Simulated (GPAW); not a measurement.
A run of GPAW 26.7.0 is set up as follows.

The input run.py:

```python
from ase import Atoms
from ase.calculators.mixing import SumCalculator
from ase.filters import FrechetCellFilter
from ase.io import write
from ase.optimize import BFGS
from dftd4.ase import DFTD4
from gpaw import GPAW, PW, setup_paths

setup_paths.insert(0, '.')

atoms = Atoms(['Pb', 'Te'],
              cell=[[4.002287, 0.0, 0.0],
                    [0.0, 4.002287, 0.0],
                    [0.0, 0.0, 4.002287]],
              scaled_positions=[[0.0, 0.0, 0.0],
                                [0.5, 0.5, 0.5]],
              pbc=True)

calc = GPAW(mode=PW(600),
            xc='PBEsol',
            kpts={'size': (7, 7, 7), 'gamma': True},
            occupations={'name': 'fermi-dirac', 'width': 0.05},
            nbands=19,
            convergence={'density': 1e-05, 'forces': 0.0001},
            maxiter=150,
            txt='gpaw.txt')
atoms.calc = SumCalculator([calc, DFTD4(method='pbesol')])
opt = BFGS(FrechetCellFilter(atoms), trajectory='relax.traj', logfile='-')
done = opt.run(fmax=0.02, steps=40)
calc.write('gs.gpw')
write('result.traj', atoms)
print('Converged:', done)
print('Cell:', atoms.cell.cellpar().round(4))
print('Volume:', round(atoms.get_volume(), 4))
print(atoms.get_scaled_positions().round(5))
```

Potentials or basis: PAW data sets generated in the run's folder for this functional, pw.

Command:

```sh
$ gpaw-setup -f PBEsol Pb Te
$ OMP_NUM_THREADS=1 python run.py
```

(1) What does it give for the dispersion energy per atom?

(2) Estimate the relaxed volume.

(3) Predict the space group after relaxing (to 0.05 Å).

Results:

(1) -0.293 eV.

(2) 28.84 Å³/atom.

(3) Pm-3m (No. 221).

Caveat: the real-space grid changes only in steps as the cell moves; pairwise dispersion overbinds metals, which lowers pressure and volume.

Cost: the PBEsol+D4 cell relaxation behind this (2 atoms in its input) took 1.8 min of wall time on one thread of Arm Neoverse V1. The host was shared with other jobs.
